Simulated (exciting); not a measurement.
# BeSe (F-43m) in exciting: notebook, part 2 of 2

exciting sodium. Earlier steps stand in the parts before.

## (3) Real-space fields, HTBS, spin-orbit coupling, no magnetisation

Contents of input.xml:

```xml
<input>
  <title>BeSe</title>
  <structure speciespath="./" tshift="false">
    <crystal scale="6.7747274576">
      <basevect>0.000000000000 0.707106781182 0.707106781182</basevect>
      <basevect>0.707106781182 0.000000000000 0.707106781182</basevect>
      <basevect>0.707106781182 0.707106781182 0.000000000000</basevect>
    </crystal>
    <species speciesfile="Se.xml" rmt="2">
      <atom coord="0.750000000000 0.750000000000 0.750000000000"/>
    </species>
    <species speciesfile="Be.xml" rmt="1.45">
      <atom coord="0.000000000000 0.000000000000 0.000000000000"/>
    </species>
  </structure>
  <groundstate do="fromscratch" ngridk="5 5 5" rgkmax="6" gmaxvr="14" lmaxapw="10" lmaxmat="10" lmaxvr="8" stype="Gaussian" swidth="0.00099958" nempty="20" ValenceRelativity="iora*" epsengy="1e-05" epspot="1e-05" maxscl="60" outputlevel="normal">
    <libxc exchange="XC_GGA_X_HTBS" correlation="XC_GGA_C_PBE"/>
    <spin spinorb="true"/>
  </groundstate>
  <properties>
    <chargedensityplot>
      <plot3d>
        <box grid="18 18 18">
          <origin coord="0 0 0"/>
          <point coord="1 0 0"/>
          <point coord="0 1 0"/>
          <point coord="0 0 1"/>
        </box>
      </plot3d>
    </chargedensityplot>
    <elfplot>
      <plot3d>
        <box grid="18 18 18">
          <origin coord="0 0 0"/>
          <point coord="1 0 0"/>
          <point coord="0 1 0"/>
          <point coord="0 0 1"/>
        </box>
      </plot3d>
    </elfplot>
    <exccplot>
      <plot3d>
        <box grid="18 18 18">
          <origin coord="0 0 0"/>
          <point coord="1 0 0"/>
          <point coord="0 1 0"/>
          <point coord="0 0 1"/>
        </box>
      </plot3d>
    </exccplot>
  </properties>
</input>
```

Potentials or basis: all-electron LAPW+lo, shipped species files, valence relativity iora*.

Command:

```sh
$ OMP_NUM_THREADS=1 exciting_smp
```

INFO.OUT:

```text
================================================================================
EXCITING SODIUM started
[... 10 lines left out ...]

 Lattice vectors (cartesian) :
      0.0000000000      4.7904557259      4.7904557259
      4.7904557259      0.0000000000      4.7904557259
      4.7904557259      4.7904557259      0.0000000000

 Reciprocal lattice vectors (cartesian) :
     -0.6558024608      0.6558024608      0.6558024608
      0.6558024608     -0.6558024608      0.6558024608
      0.6558024608      0.6558024608     -0.6558024608

 Unit cell volume                           :     219.8672212968
 Brillouin zone volume                      :       1.1281818726

 Species :    1 (Se)
     parameters loaded from                 :    Se.xml
     name                                   :    selenium
     nuclear charge                         :     -34.00000000
     electronic charge                      :      34.00000000
     atomic mass                            :  143935.27480000
     muffin-tin radius                      :       2.00000000
     # of radial points in muffin-tin       :     350

     atomic positions (lattice) :
       1 :   0.75000000  0.75000000  0.75000000

 Species :    2 (Be)
     parameters loaded from                 :    Be.xml
     name                                   :    beryllium
     nuclear charge                         :      -4.00000000
     electronic charge                      :       4.00000000
     atomic mass                            :   16428.20279000
     muffin-tin radius                      :       1.45000000
     # of radial points in muffin-tin       :     250

     atomic positions (lattice) :
       1 :   0.00000000  0.00000000  0.00000000

 Total number of atoms per unit cell        :       2

 Spin treatment                             :    spin-polarised
 Spin-orbit coupling is included
 Global magnetic field (cartesian) :        0.00000000   0.00000000   0.00000000
 non-collinear magnetisation

 Number of Bravais lattice symmetries       :      48
 Number of crystal symmetries               :      24

 k-point grid                               :       5    5    5
 Total number of k-points                   :      14
 k-point set is reduced with crystal symmetries

 R^MT_min * |G+k|_max (rgkmax)              :       6.00000000
 Species with R^MT_min                      :       2 (Be)
 Maximum |G+k| for APW functions            :       4.13793103
 Maximum |G| for potential and density      :      14.00000000

 G-vector grid sizes                        :      32    32    32
 Total number of G-vectors                  :   10081

 Maximum angular momentum used for
     APW functions                          :      10
     computing H and O matrix elements      :      10
     potential and density                  :       8
     inner part of muffin-tin               :       2

 Total nuclear charge                       :     -38.00000000
 Total electronic charge                    :      38.00000000
 Total core charge                          :      20.00000000
 Total valence charge                       :      18.00000000

 Number of empty states                     :      20
 Total number of valence states             :      60

 Maximum Hamiltonian size                   :     289
 Maximum number of plane-waves              :     274
 Total number of local-orbitals             :      15

 Exchange-correlation type                  :     100
     libxc; exchange: Haas, Tran, Blaha, and Schwarz; correlation: Perdew, Burke & Ernzerhof (see libxc for references)

 Smearing scheme                            :    Gaussian
 Smearing width                             :       0.00099958

 Using multisecant Broyden potential mixing
[... 16 lines left out ...]
+ SCF iteration number :    1                                                  +
++++++++++++++++++++++++++++++++++++++++++++++++++++++++++++++++++++++++++++++++
 Total energy                               :     -2445.78514760
 _______________________________________________________________
 Fermi energy                               :         0.18033061
 Kinetic energy                             :      2501.71696813
 Coulomb energy                             :     -4857.01877108
 Exchange energy                            :       -88.68076443
 Correlation energy                         :        -1.80258022
 No external B-field energy in total energy

 DOS at Fermi energy (states/Ha/cell)       :         0.00000000

 Electron charges :
     core                                   :        20.00000000
     core leakage                           :         0.00747198
     valence                                :        18.00000000
     interstitial                           :         4.21156936
     charge in muffin-tin spheres :
                  atom     1    Se          :        31.39546001
                  atom     2    Be          :         2.39297063
     total charge in muffin-tins            :        33.78843064
     total charge                           :        38.00000000

 Moments :
     interstitial                 :     0.00000000    -0.00000000    -0.00000000
     moment in muffin-tin spheres :
         atom     1    Se         :     0.00000000    -0.00000000    -0.00000000
         atom     2    Be         :    -0.00000000    -0.00000000    -0.00000000
     total moment in muffin-tins  :     0.00000000    -0.00000000    -0.00000000
     total moment                 :     0.00000000    -0.00000000    -0.00000000

 Estimated fundamental gap                  :         0.10109581
        valence-band maximum at    1      0.0000  0.0000  0.0000
     conduction-band minimum at   10      0.4000  0.4000  0.0000

++++++++++++++++++++++++++++++++++++++++++++++++++++++++++++++++++++++++++++++++
+ SCF iteration number :    2                                                  +
++++++++++++++++++++++++++++++++++++++++++++++++++++++++++++++++++++++++++++++++
 Total energy                               :     -2445.26506686
 _______________________________________________________________
 Fermi energy                               :         0.18477882
 Kinetic energy                             :      2502.01711572
 Coulomb energy                             :     -4856.81131007
 Exchange energy                            :       -88.66801721
 Correlation energy                         :        -1.80285530
 No external B-field energy in total energy
[... 862 lines left out ...]
 DOS at Fermi energy (states/Ha/cell)       :         0.00000000

 Electron charges :
     core                                   :        20.00000000
     core leakage                           :         0.00749535
     valence                                :        18.00000000
     interstitial                           :         4.25777432
     charge in muffin-tin spheres :
                  atom     1    Se          :        31.36473070
                  atom     2    Be          :         2.37749498
     total charge in muffin-tins            :        33.74222568
     total charge                           :        38.00000000

 Moments :
     interstitial                 :     0.00000000     0.00000000     0.00000000
     moment in muffin-tin spheres :
         atom     1    Se         :     0.00000000    -0.00000000    -0.00000000
         atom     2    Be         :     0.00000000    -0.00000000     0.00000000
     total moment in muffin-tins  :     0.00000000    -0.00000000    -0.00000000
     total moment                 :     0.00000000     0.00000000     0.00000000

 Estimated fundamental gap                  :         0.09348526
        valence-band maximum at    1      0.0000  0.0000  0.0000
     conduction-band minimum at   10      0.4000  0.4000  0.0000

 RMS change in effective potential (target) :  0.157527E-07  ( 0.100000E-04)
 Absolute change in total energy   (target) :  0.326481E-07  ( 0.100000E-04)
 Charge distance                   (target) :  0.704620E-10  ( 0.100000E-04)

++++++++++++++++++++++++++++++++++++++++++++++++++++++++++++++++++++++++++++++++
| Convergency criteria checked for the last 2 iterations                       +
| Convergence targets achieved. Performing final SCF iteration                 +
++++++++++++++++++++++++++++++++++++++++++++++++++++++++++++++++++++++++++++++++
 Total energy                               :     -2444.53636314
 _______________________________________________________________
 Fermi energy                               :         0.19427341
 Kinetic energy                             :      2502.49036058
 Coulomb energy                             :     -4856.56985296
 Exchange energy                            :       -88.65329247
 Correlation energy                         :        -1.80357829
 No external B-field energy in total energy

 DOS at Fermi energy (states/Ha/cell)       :         0.00000000

 Electron charges :
     core                                   :        20.00000000
     core leakage                           :         0.00749535
     valence                                :        18.00000000
     interstitial                           :         4.25777431
     charge in muffin-tin spheres :
                  atom     1    Se          :        31.36473070
                  atom     2    Be          :         2.37749498
     total charge in muffin-tins            :        33.74222569
     total charge                           :        38.00000000

 Moments :
     interstitial                 :    -0.00000000     0.00000000     0.00000000
     moment in muffin-tin spheres :
         atom     1    Se         :    -0.00000000    -0.00000000     0.00000000
         atom     2    Be         :     0.00000000     0.00000000    -0.00000000
     total moment in muffin-tins  :     0.00000000     0.00000000    -0.00000000
     total moment                 :    -0.00000000     0.00000000     0.00000000

 Estimated fundamental gap                  :         0.09348526
        valence-band maximum at    1      0.0000  0.0000  0.0000
     conduction-band minimum at   10      0.4000  0.4000  0.0000

++++++++++++++++++++++++++++++++++++++++++++++++++++++++++++++++++++++++++++++++
[... 12 lines left out ...]
| EXCITING SODIUM stopped                                                      =
================================================================================
```

What came out:

```
Band gap on the k mesh                            : 2.54 eV, indirect (least direct gap 4.40 eV)
All electrons inside the program's atomic spheres : Se 31.36; Be 2.38 (radii Se 2.0, Be 1.45 bohr)
```

Levels at points of the mesh, in eV from the valence-band top:
```
           k point  band 14  band 15  band 16  band 17  band 18  band 19  band 20  band 21  band 22  band 23
(0.00, 0.00, 0.00)    -0.44     0.00     0.00     0.00     0.00     4.40     4.40     4.95     4.95     4.97
```

Caveat: the k mesh is coarse (spacing up to 0.43 Å⁻¹), so the values aren't converged; total energies with spin-orbit coupling aren't reliable in this program, so none is listed and the log's shouldn't be used; an odd mesh through Γ misses points on the zone boundary, where band edges often lie.
